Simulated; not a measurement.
The system is NaMgF3.

```
CELL_PARAMETERS angstrom
3.95084 0.00000 0.00000
0.00000 3.95084 0.00000
0.00000 0.00000 3.95084
ATOMIC_POSITIONS crystal
Mg 0.50000 0.50000 0.50000
Na 0.00000 0.00000 0.00000
F 0.00000 0.50000 0.50000
F 0.50000 0.00000 0.50000
F 0.50000 0.50000 0.00000
```

The cell comes from a database or a generator and needn't be the stable form of this composition.

Program: an electronic-structure code. Alike in all runs: task band structure; potentials or basis built-in PAW; no spin polarisation; cell as given; k mesh 7 × 7 × 7; smearing fermi-dirac 0.05 eV.

Order these runs on this cell by their band gap on the k mesh, lowest first.
A. level r2SCAN; cutoff (eV) 500
B. level PBE; cutoff (eV) 420
C. level LDA; cutoff (eV) 420

C (5.67 eV), B (5.97 eV), A (6.86 eV).

A k mesh can miss the band edges.

Time and hardware: 3 timed runs behind this (inputs of 5 atoms) needed 3 to 8.9 s of wall time each, on 2 threads of AMD EPYC 7R43 (Zen 3). The hosts were shared with other jobs. The program was a development build.
